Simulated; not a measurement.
**ZnO: what 5 defects on Zn sites do to their neighbours**

Host: ZnO (wurtzite type, P6_3mc), a cell from the COD. Each run holds one defect in a supercell and relaxes the ions at the host's lattice; DFT with the program (plane waves and PAW, scalar-relativistic, PBE). Charged cells have a uniform background.

(1) Rank the defects by the mean distance from the defect's site or atom to its neighbours, shortest first (in the host it is 1.98 Å).
A. Al for Zn, cell charge +1
B. Mg for Zn, cell charge 0
C. Be for Zn, cell charge 0
D. Ga for Zn, cell charge +1
E. Cd for Zn, cell charge 0

Answers

(1) C (1.72 Å), A (1.80 Å), D (1.88 Å), B (1.96 Å), E (2.16 Å).

The neighbours move outwards for Cd for Zn. They move inwards for Be for Zn, Mg for Zn, Al for Zn (+1) and Ga for Zn (+1). The widest shell is that of Cd for Zn (+9.0 %), the tightest that of Be for Zn (-13.3 %). Over the substituted atoms the rank correlation of the mean distance with the covalent radius of the new atom is 1.00; the charge of the cells differs too.

The perfect cells hold 48 atoms, so the defects feel their images. The calculated pressure of the neutral cells reaches 7 GPa. The atoms started on their sites, so minima off the site may be missed. Runs in which the defect rebuilt its surroundings (a neighbour moved by more than 0.75 Å, or the shell split) are left out, so the table shows the tamer cases.

Cost: 5 timed runs behind this (inputs of 48 atoms) took 2.2 to 9.2 min of wall time each (median 2.8 min), on 4 threads of AMD EPYC 9R45 (Zen 5) or Intel Xeon Platinum 8259CL (Skylake/Cascade Lake). Launch command: `dft run input.yaml --threads 4 --pin off --max-ram 8192MiB --backend cpu --events-out ev --progress --plain --runs-dir out`. The machines were shared with other jobs. The program was a development build.
